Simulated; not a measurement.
The system is SiO2 (Cristobalite).

```
CELL_PARAMETERS angstrom
4.98200 0.00000 0.00000
0.00000 4.98200 0.00000
0.00000 0.00000 6.96300
ATOMIC_POSITIONS crystal
Si 0.79897 0.20103 0.75000
Si 0.70103 0.70103 0.50000
Si 0.20103 0.79897 0.25000
Si 0.29897 0.29897 0.00000
O 0.10347 0.23989 0.82187
O 0.26011 0.60347 0.07187
O 0.89653 0.76011 0.32187
O 0.73989 0.39653 0.57187
O 0.60347 0.26011 0.92813
O 0.76011 0.89653 0.67813
O 0.39653 0.73989 0.42813
O 0.23989 0.10347 0.17813
```

Program: an electronic-structure code. Alike in all runs: task band structure; potentials or basis built-in PAW; no spin polarisation; cell as given; k mesh 6 × 6 × 4.

**Question.** Order these runs on this cell by their pressure, lowest first.
A. level RPBE; cutoff (eV) 420; smearing fermi-dirac 0.05 eV; points for each segment of the path 10
B. level PBEsol; cutoff (eV) 420; smearing fixed; level pbesol; run kind scf
C. level r2SCAN; cutoff (eV) 500; smearing fixed; level r2scan; run kind scf
D. level BLYP; cutoff (eV) 420; smearing fermi-dirac 0.05 eV; points for each segment of the path 10
E. level LDA; cutoff (eV) 420; smearing fixed; level lda; run kind scf

**Answer.** E (0.0 GPa), C (1.7 GPa), B (3.9 GPa), D (7.5 GPa), A (9.1 GPa).

Caveats: the cell was measured hot, at 340 K; the PAW data sets come from PBE, with cores solved anew for the run's functional, which leaves a small shift of forces and pressure; the potentials were made for another functional, which shifts forces and pressure (some runs).

Not every run made on this cell is shown here.

Timing: 5 timed runs behind this (inputs of 12 atoms) needed 9.9 to 25 s of wall time each (median 22 s), on 2 to 4 threads of AMD EPYC 7R13 (Zen 3) or Arm Neoverse V2, plus one NVIDIA H100 GPU for 3 of the runs. Among them: PBEsol band structure, 9.9 s on one NVIDIA H100 GPU, with 2 threads; r2SCAN band structure, 25 s on one NVIDIA H100 GPU, with 2 threads. This isn't a like-for-like benchmark. The hosts were shared, so the times are rough. The program was a development build.
